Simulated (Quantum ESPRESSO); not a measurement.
**AlPt3 under changes of volume**

One of the cells (14.715 Å³/atom); the others are scaled copies at fixed shape and fractional positions:

```
Pt Al
1.0
     3.88993    0.00000    0.00000
     0.00000    3.88993    0.00000
     0.00000    0.00000    3.88993
Pt Al
3 1
Direct
  0.50000 0.00000 0.50000
  0.50000 0.50000 0.00000
  0.00000 0.50000 0.50000
  0.00000 0.00000 0.00000
```

The cell comes from a database or a generator and needn't be the stable form of this composition.

* Program: Quantum ESPRESSO 7.5
* Functional: PBEsol
* Potentials or basis: GBRV 1.5 PBEsol
* Cutoff: 612 eV
* Density cutoff: 4898 eV
* k mesh: 7 × 7 × 7
* Occupations: fermi-dirac, width 0.05 eV
* Spin: no spin polarisation

```csv
volume (Å³/atom),energy over the lowest point (meV/atom),pressure (GPa)
13.832,?,?
14.127,8.15,6.9
14.421,0.00,1.2
14.715,1.63,-3.8
15.009,12.05,-8.2
15.304,30.11,-12.1
15.598,54.99,-15.6
```

Question: What does the run at 13.832 Å³/atom give?

Answer: Energy over the lowest point 27.50 meV/atom; pressure 13.4 GPa.

Worked out: A Birch-Murnaghan fit of order 3 (a polynomial in V^(-2/3)) to the other rows has its minimum at 14.51 Å³/atom with B0 = V·E''(V) = 254 GPa and B' = 5.1. It gives 27.52 meV/atom at 13.832 Å³/atom, against the run's 27.50, and -dE/dV = 13.8 GPa, against 13.4.

Energies are extrapolated to zero smearing.

Time and hardware: 7 timed runs behind this (PBEsol single point; inputs of 4 atoms) took 11 to 17 s of wall time each (median 12 s), on 2 MPI ranks of Intel Xeon Platinum 8375C (Ice Lake). Launch command: `OMP_NUM_THREADS=1 mpirun -n 2 pw.x -nk 2 -in pw.in > pw.out`. The hosts were shared with other jobs.
